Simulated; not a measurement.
Runs of the program on CuO (Tenorite). Symmetry: C2/c, No. 15, monoclinic system. The conventional cell has a = 4.684 Å, b = 3.423 Å, c = 5.129 Å, α = 90.00°, β = 99.54°, γ = 90.00°. Around Cu (site symmetry -1) lie 4 O at 1.95 to 1.96 Å. O (site symmetry 2) has 4 Cu at 1.95 to 1.96 Å as nearest neighbours.

```csv
task,level,potentials or basis,U,cell,cutoff (eV),points for each segment of the path,hubbard projectors,double counting,gap on the mesh (eV),pressure (GPa),V0 of scaled cells (Å³/atom),relaxed volume (Å³/atom),B0 (GPa),largest force (eV/Å)
band structure,PBE+U,built-in PAW,Cu d U = 5.3 eV,as given,420,14,ortho-atomic (the default),fll (the default),none,(b),-,-,-,0.13
equation of state,BLYP+D3(BJ),built-in PAW,-,as given,420,-,-,-,-,-,10.30,-,167,-
relaxation of cell and atoms,RPBE,built-in PAW,-,relaxed,420,-,-,-,none,0.0,-,11.61,-,-
density of states,LDA,built-in PAW,-,as given,420,-,-,-,none,(c),-,-,-,0.47
single point,PBE,built-in PAW,-,as given,250,-,-,-,none,(a),-,-,-,0.26
equation of state,PBE,SSSP precision PAW,-,as given,1225,-,-,-,-,-,10.48,-,162,-
relaxation of cell and atoms,exchange-only PBE,built-in PAW,-,relaxed,420,-,-,-,-,0.0,-,12.77,-,-
band structure,r2SCAN+U,built-in PAW,Cu d U = 5.3 eV,as given,500,14,ortho-atomic (the default),fll (the default),none,1.0,-,-,-,0.16
```

Alike in all rows: no spin polarisation; k mesh 10 × 10 × 5; smearing fermi-dirac 0.05 eV.

Task: Fill in the values left out.

Result: (a) 3.2; (b) 8.3; (c) -9.6.

Caveats: the run has no spin polarisation; the PAW data sets come from PBE, with cores solved anew for the run's functional, which leaves a small shift of forces and pressure (some runs); semilocal functionals often make such compounds metallic where correlation or magnetic order opens a gap, which also shifts bond lengths (some runs); U without spin polarisation on a metal has little footing (some runs); the cell was scaled at fixed shape and fractional positions, which overstates the stiffness of a crystal with free parameters, most of all of layers and chains (some runs); the plane-wave basis is chosen anew once the cell has moved, so the energies of steps on either side of that aren't comparable (some runs); the potentials were made for another functional, which shifts forces and pressure (some runs).

A gap of «none» marks a metal or a gap under the smearing width.

Time and hardware: 8 timed runs behind this (inputs of 4 atoms) took 3.3 s to 2 min of wall time each (median 37 s), on 2 threads of Arm Neoverse V1. Of these: PBE single point, 3.3 s; PBE+U band structure, 11 s; r2SCAN+U band structure, 28 s; BLYP+D3(BJ) equation of state, 45 s; PBE equation of state, 1.8 min; RPBE cell relaxation, 2 min. Launch command of the longest: `dft run input.yaml --threads 2 --pin off --max-ram 5120MiB --backend cpu --events-out ev --progress --plain --runs-dir out`. The times give a sense of scale, and aren't a controlled comparison. The hosts were shared, and the program was a development build.
